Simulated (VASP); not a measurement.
HgS, 2 atoms in the cell. It takes space group F-43m (No. 216, cubic). The conventional cell has a = 5.852 Å, b = 5.852 Å, c = 5.852 Å, α = 90.00°, β = 90.00°, γ = 90.00°. Hg (site symmetry -43m) has 4 S at 2.53 Å as nearest neighbours. S (site symmetry -43m) is surrounded by 4 Hg at 2.53 Å. Measurements of this composition are mostly on another form, of space group No. 152.

| Quantity | Value |
| --- | --- |
| Program | VASP 6.6.1 |
| Task | single point |
| Functional | PBE0(alpha) |
| Potentials or basis | VASP PAW PBE potentials, release 64 (Hg, S) |
| Cutoff | 520 eV |
| k mesh | 4 × 4 × 4 |
| Occupations | fermi-dirac, width 0.05 eV |
| Spin | no spin polarisation |
| Share of exact exchange | 0.05 |
| Grid for exact exchange (PRECFOCK) | Fast |
| Exchange at q = 0 | truncated |
| Further INCAR settings | ALGO = Normal; EDIFF = 1e-06; NBANDS = 16 |

Potentials or basis: VASP PAW PBE potentials, release 64 (Hg, S).

The run is started by

```sh
$ cat potpaw_PBE.64/Hg/POTCAR potpaw_PBE.64/S/POTCAR > POTCAR
$ cp INCAR.step1 INCAR
$ mpirun -np 1 vasp_std > vasp.out
$ cp INCAR.step2 INCAR
$ mpirun -np 1 vasp_std > vasp.out
```

Hardware: 1 thread of AMD EPYC 9R45 96-Core Processor (Zen 5), on a shared host.

Q: Estimate the wall time of this run.

A: Run time: 88 s on 1 thread of AMD EPYC 9R45 96-Core Processor (Zen 5), on a shared host, peak memory 0.15 GiB. Counts: scf iterations 5, k points 8.
